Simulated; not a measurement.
Input of a run:

The input input.yaml:

```yaml
crystal:
  lattice:
    - [3.9012, 0.0, 0.0]
    - [0.0, 3.9012, 0.0]
    - [0.0, 0.0, 3.9012]
  atoms:
    - { symbol: Ta, position: [0.0, 0.0, 0.0] }
    - { symbol: F, position: [0.0, 0.0, 0.5] }
    - { symbol: F, position: [0.0, 0.5, 0.0] }
    - { symbol: F, position: [0.5, 0.0, 0.0] }
kpoints:
  mp_grid: { grid: [7, 7, 7] }
scf:
  occupations: { method: fermi_dirac, width: 0.05 }
hamiltonian:
  xc: pbesol
  pseudopotentials: { kind: all_electron, lapw: { basis_error: 0.002 } }
output:
  forces: true
  stress: true
relax:
  f_tol: 0.01
  max_steps: 60
  cell: { p_target: 30 }
```

Potentials or basis: all-electron LAPW, scalar-relativistic.

Run with:

```bash
$ dft run input.yaml --threads 2 --pin off --max-ram 8192MiB --backend cpu --events-out ev --progress --plain --runs-dir out
```

Task: Predict the relaxed cell.

Result: a = 3.845 Å, b = 3.845 Å, c = 3.845 Å, α = 90.00°, β = 90.00°, γ = 90.00°.

Task: What does it give for the space group after relaxing (to 0.05 Å)?

Result: Pm-3m (No. 221).

Task: What does it give for the relaxed volume?

Result: 14.21 Å³/atom.

Final structure:
```xyz
4
Lattice="3.8446 0.0000 0.0000 0.0000 3.8446 0.0000 0.0000 0.0000 3.8446" Properties=species:S:1:pos:R:3 pbc="T T T"
Ta    0.0000    0.0000    0.0000
F     0.0000    0.0000    1.9223
F     0.0000    1.9223    0.0000
F     1.9223    0.0000    0.0000
```

Spin-orbit coupling is left out, which matters for the levels of Ta.

Timing: the PBEsol cell relaxation behind this (4 atoms in its input) took 51 s of wall time on 2 threads of Arm Neoverse V1, with a peak memory of 0.48 GiB. The host was shared, and the program was a development build.
